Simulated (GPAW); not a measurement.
Crystal: TbO2.

```
Tb O
1.0
     0.00000    2.61000    2.61000
     2.61000    0.00000    2.61000
     2.61000    2.61000    0.00000
Tb O
1 2
Direct
  0.00000 0.00000 0.00000
  0.75000 0.75000 0.75000
  0.25000 0.25000 0.25000
```

Base run:

```yaml
Program: GPAW 26.7.0
Functional: r2SCAN
Potentials_or_basis: GPAW PAW data sets (gpaw-data 1.2.1)
Cutoff: 800 eV
Basis: pw
k_mesh: 7 × 7 × 7
Occupations: fermi-dirac, width 0.05 eV
Spin: collinear spin, ferromagnetic start
Starting_moments: "[6.0, 0.0, 0.0] μB"
```

Its results: band gap on the k mesh 0.74 eV, indirect (least direct gap 0.78 eV); pressure 7.8 GPa; net moment 7.00 μB per cell; site moments Tb +6.35; O +0.20 μB.

**Question.** After a change of settings the same cell gave: band gap on the k mesh 0.25 eV, indirect (least direct gap 0.32 eV); pressure 13.9 GPa; net moment 6.98 μB per cell; site moments Tb +6.23; O +0.22 μB. Which change was it?
A. band points from 80 to 60
B. functional from r2SCAN to LDA; potentials or basis from GPAW PAW data sets (gpaw-data 1.2.1) to the program's PAW data sets (release 1.2.1) made for this functional
C. functional from r2SCAN to PBE

**Answer.** C.

r2SCAN gives the wider gap, since meta-GGAs in the generalised Kohn-Sham scheme recover part of the derivative discontinuity.

Caveats: one-centre terms of the f shell are cut off; the magnetic or orbital state may not be the lowest; spin-orbit coupling is left out, which moves the levels of the heavy elements; without U or exact exchange the f levels are misplaced, which can close gaps and shift moments and volumes; the PAW data sets were made with another functional, which shifts forces and pressure a little (some runs); the mesh misses the band edges, which the band path finds closer together (some runs).

Wall times with 3 atoms in the input: LDA band structure, 2.5 min; PBE band structure, 2.6 min; r2SCAN band structure (2 runs), 6.7 to 7.2 min each. They ran on one thread of Arm Neoverse V2. This isn't a like-for-like benchmark. The hosts were shared, so the times are rough.
